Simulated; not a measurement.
**Ce, one cell by several methods**

```yaml
crystal:
  lattice:
    - [1.57511, -3.08629, 0.00000]
    - [1.57511, 3.08629, 0.00000]
    - [0.00000, 0.00000, 5.22098]
  atoms:
    - { symbol: Ce, position: [0.90315, 0.09685, 0.75000] }
    - { symbol: Ce, position: [0.09685, 0.90315, 0.25000] }
```

Atom numbers follow the list: Ce1, Ce2.

Conventional cell: a = 3.150 Å, b = 6.173 Å, c = 5.221 Å, α = 90.00°, β = 90.00°, γ = 90.00°. Ce (atom 1) has 4 Ce at 2.87 to 3.15 Å as nearest neighbours.

Structure from Materials Project entry mp-64 (possibly hypothetical), not relaxed further.

Semilocal functionals without a Hubbard term describe localised f shells poorly; where the shell is localised, the real material differs.

No spin–orbit coupling, which matters for the heavy atoms here.

All numbers are computed: DFT, r2SCAN, PAW with the program's default frozen-core files, scalar-relativistic; DFT, r2SCAN, all-electron LAPW, scalar-relativistic.

For PAW: a Γ-centred 12×12×7 k mesh, Fermi–Dirac smearing of 0.05 eV, cutoff 500 eV, no spin polarisation; the PAW files were made with PBE, and the program remakes their frozen cores for this functional. LAPW targets a basis error of 0.5 meV/atom. The runs share mesh, smearing and spin set-up. Plane-wave (PAW) pressures include the program's estimate of the Pulay term.

Stress and pressure are positive in compression.

Levels count from the Fermi level.

PAW results:

```csv
quantity,PAW
pressure (GPa),-0.09
stress xx (GPa),-0.14
stress yy (GPa),0.18
stress zz (GPa),-0.32
"force on Ce1, y (eV/Å)",-0.021
highest filled level at Σ0 (eV),-0.198
lowest empty level at Σ0 (eV),0.271
highest filled level at A0 (eV),-0.767
lowest empty level at A0 (eV),0.487
highest filled level at T (eV),-1.159
lowest empty level at T (eV),0.678
```

Q: What does full-potential LAPW give for the same quantities?

A: 
```tsv
quantity	LAPW
pressure (GPa)	-0.07
stress xx (GPa)	-0.12
stress yy (GPa)	0.20
stress zz (GPa)	-0.30
force on Ce1, y (eV/Å)	-0.021
highest filled level at Σ0 (eV)	-0.200
lowest empty level at Σ0 (eV)	0.270
highest filled level at A0 (eV)	-0.770
lowest empty level at A0 (eV)	0.493
highest filled level at T (eV)	-1.163
lowest empty level at T (eV)	0.686
```

Cost: of two timed runs behind this (inputs of 2 atoms), the shorter needed 1.9 min of wall time and the longer 5.1 min, on one thread (processor not recorded). The program was a development build.
